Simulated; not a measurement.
The system is RbCl.

```
Rb Cl
1.0
     3.93597    0.00000    0.00000
     0.00000    3.93597    0.00000
     0.00000    0.00000    3.93597
Rb Cl
1 1
Direct
  0.00000 0.00000 0.00000
  0.50000 0.50000 0.50000
```

Measurements of this composition are mostly on another form, of space group No. 225.

```yaml
Program: an electronic-structure code
Task: relaxation of cell and atoms
Functional: PBEsol
Dispersion: D4
Potentials_or_basis: built-in PAW
Cutoff: 420 eV
Density_cutoff: 1680 eV
k_mesh: 7 × 7 × 7
Occupations: gaussian, width 0.1 eV
Spin: spin-orbit coupling, no magnetisation
```

At the start: volume 30.49 Å³/atom.

Q: Where does the relaxation end?

A: Over 5 steps the energy falls by 6.4 meV/atom and the volume is 28.72 Å³/atom (-5.8 %); space group Pm-3m (No. 221, to 0.05 Å).

Step by step:
| step | energy change (eV) | largest force (eV/Å) | volume (Å³) |
| --- | --- | --- | --- |
| 1 | 0.0000 | 0.0000 | 60.98 |
| 2 | -0.0089 | 0.0000 | 59.36 |
| 3 | -0.0128 | 0.0000 | 57.19 |
| 4 | -0.0129 | 0.0000 | 57.43 |
| 5 | -0.0129 | 0.0000 | 57.43 |

Final structure:
```
CELL_PARAMETERS angstrom
3.85826 0.00000 0.00000
0.00000 3.85826 0.00000
0.00000 0.00000 3.85826
ATOMIC_POSITIONS crystal
Rb 0.00000 0.00000 0.00000
Cl 0.50000 0.50000 0.50000
```

The PBEsol+D4 cell relaxation with spin-orbit coupling behind this (2 atoms in its input) took 14 s of wall time on 2 threads of Arm Neoverse N1. The host was shared with other jobs. The program was a development build.
